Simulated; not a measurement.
**CaF2 (P4/mmm), a vibration from a frozen displacement**

Level of theory: DFT r2SCAN, scalar-relativistic, plane waves, PAW. Settings: plane waves to 500 eV, k-mesh 6×6×6 (Γ-centred), Gaussian smearing 0.05 eV. No spin polarisation. Energies are free energies at this smearing, counted from the undisturbed cell; pressure is positive in compression.

Reference structure (relaxed at this level; this form isn't the usual structure):

```xyz
12
Lattice="0.0000 0.0000 -5.9587 3.6971 -3.6971 -2.9794 -3.6971 -3.6971 -2.9794" Properties=species:S:1:pos:R:3 pbc="T T T"
Ca    0.0000   -3.6971   -4.4691
Ca    0.0000   -3.6971   -7.4484
Ca    0.0000    0.0000   -1.4897
Ca    0.0000    0.0000   -4.4691
F     0.0000   -5.5456   -8.9381
F     0.0000   -5.5456   -5.9587
F     0.0000   -1.8485   -5.9587
F     0.0000   -1.8485   -2.9794
F    -1.8485   -3.6971   -5.9587
F    -1.8485   -3.6971   -2.9794
F     1.8485   -3.6971   -5.9587
F     1.8485   -3.6971   -2.9794
```

Atom 5 (F) is moved by x along the Cartesian unit vector (0.000, 0.779, -0.627); the cell and all other atoms stay fixed. The cell's volume is 162.89 Å³; the moved atoms weigh 18.998 u together and the others 293.301 u. Some rows repeat others by symmetry and weren't run.

| x (Å) | ΔE (meV/cell) | total force on the moved atoms along the move (eV/Å) | pressure (GPa) |
| --- | --- | --- | --- |
| -0.1000 | 28.74 | 0.5838 | 0.1529 |
| -0.0833 | 19.85 | 0.4817 | 0.1188 |
| -0.0667 | 12.68 | 0.3827 | 0.0912 |
| -0.0333 | 3.15 | 0.1891 | 0.0543 |
| 0.0000 | 0.00 | 0.0000 | 0.0421 |
| 0.0333 | 3.15 | -0.1891 | 0.0543 |
| 0.0667 | 12.68 | -0.3827 | 0.0912 |
| 0.0833 | 19.85 | -0.4817 | 0.1188 |
| 0.1000 | 28.74 | -0.5838 | 0.1529 |

Problem. What frequency belongs to this motion?

Solution. The force constant is k = −dF/dx = 5.680 eV/Å², from the parabola through x = -0.0333, 0 and 0.0333. In every cell the moved atoms swing against the rest, so the mass is μ = m₁m₂/(m₁ + m₂) = 17.843 u, and ν̃ = 521.5 cm⁻¹ × √(|k|/μ) = 294 cm⁻¹. The pattern needn't be a normal mode: ν̃² is then a weighted mean of the squared nonzero frequencies at the zone centre of this cell, taken without macroscopic field, so it lies between the lowest and the highest of them.

Problem. How far does the harmonic law reach?

Solution. At x = -0.100 Å, kx²/2 = 28.40 meV against the computed 28.74 meV (+1.2 %): the well is still close to harmonic there.

Problem. The pressure changes with x². What does that say about the frequency under compression?

Solution. With E = k(V)x²/2, k ∝ V^(−2γ) and x scaling with the cell as V^(1/3), P − P0 = −∂E/∂V = (2γ − 2/3) ΔE/V. At x = 0.0667 Å, V(P − P0) = 162.89 × 0.04910 / 160.2 eV = 49.92 meV and ΔE = 12.68 meV, so γ = 1/3 + V(P − P0)/(2ΔE) = 2.30. This is the Grüneisen parameter of the motion under uniform scaling of the cell: shrinking the cell evenly by 1 % in volume raises the frequency by about 2.30 %.

Cost: 5 runs of about 13 core-minutes in all, on Intel Xeon Processor @ 2.50GHz (Skylake/Cascade Lake) (shared hosts).

The fluorine sits in a restoring well that stiffens slightly with amplitude, and the geometry explains why. The site is an inversion centre, surrounded by a planar rectangle of four calcium ions, and the displacement runs along a Ca–F line, towards one cation and away from the one opposite. Odd terms in the energy therefore cancel, while the steep short-range repulsion between closed shells leaves a positive quartic term. The same repulsion probably accounts for the Grüneisen parameter of 2.30: it grows much faster on compression than the Coulomb contribution to the force constant, so shortening the contacts evenly stiffens the motion markedly.

The 294 cm⁻¹ thus characterises mainly Ca–F stretching within that plane. It doesn't establish that this form is dynamically stable, because the fluorine wasn't moved out of the plane. Such a move leads towards a pyramid with fluorine at its apex, not towards the tetrahedral coordination fluorine has in fluorite, and with no cation on either side to push back, it is probably much softer and could even be unstable.
